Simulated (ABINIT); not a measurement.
Write the native input for ABINIT 10.8.3 (patched build) that does the following.

* Task: single point
* Functional: PBEsol
* Potentials or basis: JTH PAW PBE v2.0
* Cutoff: 544 eV
* k mesh: 9 × 9 × 2
* Occupations: fermi-dirac, width 0.05 eV
* Spin: no spin polarisation
* Fine-grid cutoff: 1088.46 eV

WSeS, a slab with vacuum:

```
CELL_PARAMETERS angstrom
3.24783 0.00000 0.00000
-1.62392 2.81270 0.00000
0.00000 0.00000 22.77338
ATOMIC_POSITIONS crystal
W 0.33469 0.66485 0.45055
W 0.00620 0.99962 0.15383
Se 0.98331 0.98167 0.37902
Se 0.99294 0.00144 0.52426
S 0.34214 0.69113 0.21603
S 0.32038 0.65167 0.08342
```

The cell isn't the ideal one: atoms moved at random, drawn with an rms of 0.05 Å.

One way to write it, as run:

run.abi

```
# Pseudopotentials
pp_dirpath "./"
pseudos "W.GGA_PBE-JTH.xml, Se.GGA_PBE-JTH.xml, S.GGA_PBE-JTH.xml"

# Structure
acell 3*1.0
rprim
     6.1375104365     0.0000000000     0.0000000000
    -3.0687552184     5.3152399541     0.0000000000
     0.0000000000     0.0000000000    43.0354561776
ntypat 3
znucl 74 34 16
natom 6
typat 1 1 2 2 3 3
xcart
     0.0073758234     1.8700149066    10.2606386555
     0.0207438944    -0.0010688275     3.5032750029
    -0.0244318061    -0.0515596744     8.6315219528
    -0.0252729942     0.0040531063    11.9392419187
    -0.0111433070     1.9439552656     4.9196655381
    -0.0177250358     1.8329575334     1.8996872622 Angstrom
chkprim 0
chksymtnons 0
tolsym 1.0e-6

# Plane-wave basis
ecut 544.227725 eV
pawecutdg 40.0
pawxcdev 0

# k points
kptopt 1
ngkpt 9 9 2
nshiftk 1
shiftk 0.0 0.0 0.0

# Exchange and correlation
ixc -116133

# Bands and occupations
nband 32
occopt 3
tsmear 0.05 eV

# SCF cycle
nstep 100
tolvrs 1.0e-9

# Output
iomode 3
prtwf 0
prtden 0
prteig 0
prtebands 0
```

Potentials or basis: JTH PAW PBE v2.0.

The run is started by

```bash
$ mpirun --bind-to none -np 4 abinit run.abi > log 2>&1
```

Results of the run:

```json
{
  "Largest force": "3.187 eV/Å",
  "Band gap on the k mesh": "0.61 eV, indirect (least direct gap 0.63 eV)"
}
```

Caveat: the PAW data sets were made with another functional, which shifts forces and pressure a little; spin-orbit coupling is left out, which moves the levels of the heavy elements; the atomic spheres overlap.

It took 14 min on 4 MPI ranks on Arm Neoverse V2, with other jobs on the host, peak memory 1.1 GiB a rank.
